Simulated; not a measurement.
# B2W: response to strain

Aim: deform B2W (equal xy, yz and zx engineering shear strains of -1 %) and compute stress, forces and field gradients with LAPW and PAW.

Method: DFT LDA, scalar-relativistic.

4 further runs of the same task are left out: 4 that didn't finish. Runs told in other sessions of the task aren't counted.

### 1 The structure to begin with

The structure is hexagonal, space group P6/mmm (No. 191). Conventional cell: a = 3.020 Å, b = 3.020 Å, c = 3.050 Å, α = 90.00°, β = 90.00°, γ = 120.00°. Around B (site symmetry -6m2) lie 3 B at 1.74 Å and 6 W at 2.32 Å. W (site symmetry 6/mmm) has 12 B at 2.32 Å in its first shell of neighbours.

As a file:

```
CELL_PARAMETERS angstrom
3.02000 0.00000 0.00000
-1.51000 2.61540 0.00000
0.00000 0.00000 3.05000
ATOMIC_POSITIONS crystal
B 0.33333 0.66667 0.50000
B 0.66667 0.33333 0.50000
W 0.00000 0.00000 0.00000
```

Atoms are numbered in the order of the input: B1, B2, W3.

### 2 After the deformation

Space group P6/mmm before, P-1 after.

### 3 All-electron LAPW

input.yaml reads:

```yaml
crystal:
  lattice:
    - [3.0200014205, -0.0151000071, -0.0151000071]
    - [-1.5230777, 2.6229479532, -0.0055269862]
    - [-0.01525, -0.01525, 3.05]
  atoms:
    - { symbol: B, position: [0.3333333333, 0.6666666667, 0.5] }
    - { symbol: B, position: [0.6666666667, 0.3333333333, 0.5] }
    - { symbol: W, position: [0.0, 0.0, 0.0] }
kpoints:
  mp_grid: { grid: [14, 14, 12] }
  band_path:
    path:
      - [0.0, 0.0, 0.0]
      - [0.0, 0.0, 0.5]
      - [-0.5, 0.5, 0.0]
      - [0.0, 0.0, 0.0]
      - [0.0, -0.5, 0.0]
      - [-0.5, 0.0, 0.5]
      - [0.0, 0.0, 0.0]
      - [-0.5, 0.0, 0.0]
      - [0.0, -0.5, 0.5]
    npoints: 5
scf:
  occupations: { method: fermi_dirac, width: 0.05 }
hamiltonian:
  xc: lda
  pseudopotentials: { kind: all_electron, lapw: { basis_error: 0.0005 } }
output:
  forces: true
  stress: true
  eigenvalues: true
```

Launch:

```sh
$ dft run input.yaml --threads 1 --pin off --max-ram 4096MiB --backend cpu --events-out ev --progress --plain --runs-dir out
```

The program printed, cut to the lines that bear on the results:

```text
LAPW: plane waves up to 9.605 Å⁻¹, error target 5.0e-4 eV per atom; small_component_spin mean_spin; B in spheres of 0.868 Å, 5 of its electrons in bands, Dirac shells []; W in spheres of 1.306 Å, 44 of its electrons in bands, Dirac shells []
[...]
Pseudopotentials: kind: all_electron
Pseudopotential: B, LAPW, valence charge 5, Koelling and Harmon's equation, gaussian nucleus
Pseudopotential: W, LAPW, valence charge 44, Koelling and Harmon's equation, gaussian nucleus
Functional definition: SPW92
[...]
Crystal: 3 atoms, lattice volume = 24.089 Å³
Basis set: ecut = 351.47137844725154 eV, 381 PW (Γ), exchange–correlation at level 2
Bands: 33, of which v1, the nominal top of the filled ones, is band 27 counted from 1 (26 counted from 0)
Symmetry: 2 space group operations
Space group: P-1 (ITA 2), of the structure as read, at distance tolerance 2.9e-5 Å
k-points: 1180 of 2352
[...]
SCF iter   1: F=—  HF=-440289.577242 eV  |F-HF|=—  |Δ(HF+E_count)|=         —  Δρ=1.07e-1  dr2=4.61e0  ethr=8.54e-3  ⟨swp⟩=2.0  Hψ=250616  notcnv=0
[...]
the basis was enlarged: its passes take 99.0 KiB over the memory plan, 1 of 1 planned eigensolver slots
[...]
SCF iter   8: F=-440287.839807 eV  HF=-440287.839807 eV  |F-HF|=1.12e-8  |Δ(HF+E_count)|=   1.31e-8  Δρ=8.21e-6  dr2=1.17e-8  ethr=1.11e-10  ⟨swp⟩=3.0  Hψ=113600  notcnv=0
[...]
NSCF: frozen V_eff on 41 k-points
SCF converged after 8 iterations
Free energy (F): -440287.839807 eV
[...]
E sigma→0 (E₀):  -440287.834297 eV
Entropy (-TS):   -0.011018 eV (-3.673 meV/atom)
Fermi energy:    27.074373 eV
[...]
--- Forces (eV/Å), atoms counted from 1 ---
  atom   1  B     -0.02350959     0.00016987    -0.00125957
  atom   2  B      0.02350959    -0.00016987     0.00125957
  atom   3  W      0.00000000     0.00000000     0.00000000
[...]
--- Stress (GPa, compression-positive) ---
       16.762694       2.065729       2.233641
        2.065729      16.726819       2.225865
        2.233641       2.225865      33.252429
  P = ⅓ Tr σ = 22.2473 GPa (222.473 kbar)
--- Band table (eV; the first three rows and the last of 1180) ---
[...]
```

It took 4.3 min on 1 thread of AMD EPYC 7R43 (Zen 3), shared host; peak memory 3.3 GiB.

Result: pressure 22.25 GPa; no gap; largest force 0.024 eV/Å.

### 4 PAW with frozen cores

input.yaml reads:

```yaml
crystal:
  lattice:
    - [3.0200014205, -0.0151000071, -0.0151000071]
    - [-1.5230777, 2.6229479532, -0.0055269862]
    - [-0.01525, -0.01525, 3.05]
  atoms:
    - { symbol: B, position: [0.3333333333, 0.6666666667, 0.5] }
    - { symbol: B, position: [0.6666666667, 0.3333333333, 0.5] }
    - { symbol: W, position: [0.0, 0.0, 0.0] }
kpoints:
  mp_grid: { grid: [14, 14, 12] }
scf:
  occupations: { method: fermi_dirac, width: 0.05 }
hamiltonian:
  xc: lda
  pseudopotentials: { kind: paw }
output:
  forces: true
  stress: true
  eigenvalues: true
  efg: { contact_densities: true }
```

Launch:

```sh
$ dft run input.yaml --threads 1 --pin off --max-ram 4096MiB --backend cpu --events-out ev --progress --plain --runs-dir out
```

The program printed, cut to the lines that bear on the results:

```text
W: output.efg is read without spin–orbit coupling, which moves field gradients at and beside such atoms by some per cent and up to a factor of two; PAW files take it under magnetization.noncollinear and magnetization.spin_orbit
[...]
Pseudopotentials: kind: paw
Pseudopotential: B, paw, valence charge 3, recommended cutoff 420 eV (normal)
Pseudopotential: W, paw, valence charge 14, recommended cutoff 420 eV (normal)
[... 1 set-up line as earlier in the session ...]
[...]
Crystal: 3 atoms, lattice volume = 24.089 Å³
Basis set: ecut = 420 eV, 461 PW (Γ)
Bands: 14, of which v1, the nominal top of the filled ones, is band 10 counted from 1 (9 counted from 0)
[... 2 set-up lines as earlier in the session ...]
k-points: 1180 of 2352
[...]
--- Stress (GPa, compression-positive) ---
       16.922066       2.068226       2.244668
        2.068226      16.886513       2.236735
        2.244668       2.236735      33.485354
  P = ⅓ Tr σ = 22.4313 GPa (224.313 kbar)
--- PAW observables at the nuclei: V_zz in 10²¹ V/m², potentials from the cell's mean, atoms counted from 1 ---
  atom   1  B  V_zz =    -0.117382   η = 0.7346   by run symmetry: allowed
            electrostatic potential = -341.690646 V   contact ρ = 475.002341 e/Å³
  atom   2  B  V_zz =    -0.117382   η = 0.7346   by run symmetry: allowed
            electrostatic potential = -341.690646 V   contact ρ = 475.002341 e/Å³
  atom   3  W  V_zz =    -5.098177   η = 0.8641   by run symmetry: allowed
            electrostatic potential = -14819.178166 V   contact ρ = 8788577.997272 e/Å³
--- Band table (eV; the first three rows and the last of 1180) ---
  k-point 0: bands = ["-52.4946", "-16.8668", "-16.6021", "-16.5839", "5.9587", "16.2287", "16.3507", "16.4114", "18.8804", "22.9132", "22.9497", "25.8675", "25.9169", "25.9972"]
[...]
```

Run time: 16 s. Hardware: 1 thread of AMD EPYC 7R43 (Zen 3), shared host; peak memory 0.68 GiB.

Result: pressure 22.43 GPa; no gap; largest force 0.024 eV/Å; Vzz B1 -0.12 (η = 0.73), W3 -5.10 (η = 0.86) (10²¹ V/m²).

### 5 Stress and forces compared

Stress (GPa, compression positive):

| method | xx | yy | zz | yz | xz | xy |
| --- | --- | --- | --- | --- | --- | --- |
| LAPW | 16.76 | 16.73 | 33.25 | 2.23 | 2.23 | 2.07 |
| PAW | 16.92 | 16.89 | 33.49 | 2.24 | 2.24 | 2.07 |

Forces (eV/Å):

| atom | LAPW x | LAPW y | LAPW z | PAW x | PAW y | PAW z |
| --- | --- | --- | --- | --- | --- | --- |
| B1 | -0.024 | 0.000 | -0.001 | -0.024 | 0.000 | -0.001 |
| B2 | 0.024 | 0.000 | 0.001 | 0.024 | 0.000 | 0.001 |
| W3 | 0.000 | 0.000 | 0.000 | 0.000 | 0.000 | 0.000 |

```
method  pressure (GPa)  largest force (eV/Å)  Vzz B1 (10²¹ V/m²)  Vzz W3 (10²¹ V/m²)  SCF cycles, by the record's count
  LAPW           22.25                 0.024                   –                   –                                  8
   PAW           22.43                 0.024               -0.12               -5.10                                  6
```

### 6 Summary of results

| quantity | value |
| --- | --- |
| pressure | LAPW 22.25, PAW 22.43 GPa |
| largest shear or deviatoric stress (LAPW) | 11.01 GPa |

**Reading.** The largest part of the stress beyond the pressure is 11.01 GPa in size, in the zz component; the atoms are carried along and not relaxed. No run of the undeformed cell stands beside it, so pressure and stress hold what the given cell had before the change, as far as its symmetry allows. PAW: stress within 0.24 GPa of LAPW, forces within 1 meV/Å. Spin-orbit coupling is left out, though the cell holds W; in elements this heavy it can shift bands and gaps by tenths of an eV.
